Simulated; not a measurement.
**TlF: a single-point run**

Aim: a sound single-point run of TlF. The structure is shown as the input types it.

Computed with an electronic-structure code (density functional or hybrid calculation with the settings of its input, plane waves (as first typed), unless a step's input says otherwise).

1 further run of the same task is left out (it didn't finish).

## Step 1: The starting structure

The structure is cubic, space group Fm-3m (No. 225). The conventional cell has a = 5.513 Å, b = 5.513 Å, c = 5.513 Å, α = 90.00°, β = 90.00°, γ = 90.00°. Tl (site symmetry m-3m) is surrounded by 6 F at 2.76 Å. Around F (site symmetry m-3m) lie 6 Tl at 2.76 Å.

Structure file:

```
CELL_PARAMETERS angstrom
0.00000 2.75637 2.75655
2.75607 0.00000 2.75655
2.75607 2.75637 0.00000
ATOMIC_POSITIONS crystal
Tl 0.00000 0.00000 0.00000
F 0.50000 0.50000 0.50000
```

## Step 2: Input and run

input.yaml reads:

```yaml
crystal:
  lattice:
    - [0.0, 2.756374817, 2.7565477221]
    - [2.7560686208, 0.0, 2.7565477221]
    - [2.7560686208, 2.756374817, 0.0]
  atoms:
    - { symbol: Tl, position: [0.0, 0.0, 0.0] }
    - { symbol: F, position: [0.5, 0.5, 0.5] }
kpoints:
  mp_grid: { grid: [6, 6, 6] }
hamiltonian:
  xc: r2scan
scf:
  occupations: { method: fixed }
  n_extra_bands: 4
  max_iter: 62
output:
  forces: true
  stress: true
  eigenvalues: true
basis:
  ecutrho_ratio: 1
```

Command:

```console
$ dft run input.yaml --threads 4 --pin off --max-ram 3686MiB --backend cpu --events-out ev --progress --plain --runs-dir out
```

**Question.** How will this run end, and is anything wrong with its input?

This run ends as converged, with warnings (cutoff below recommended). Its log warns: «basis.ecutrho_ratio = 1 (ecutrho = 500 eV) is below the records' recommended 2000 eV»

In the input, basis.ecutrho_ratio is 1. The density cutoff must be at least four times the energy cutoff of the waves.

To check: delete basis.ecutrho_ratio (the default then holds).

Of two timed runs behind this (inputs of 2 atoms), the shorter needed 3.1 s of wall time and the longer 3.3 s, on 4 threads of Intel Xeon Platinum 8259CL (Skylake/Cascade Lake). Among them: r2SCAN single point, 3.1 s. The hosts were shared with other jobs. The program was a development build.
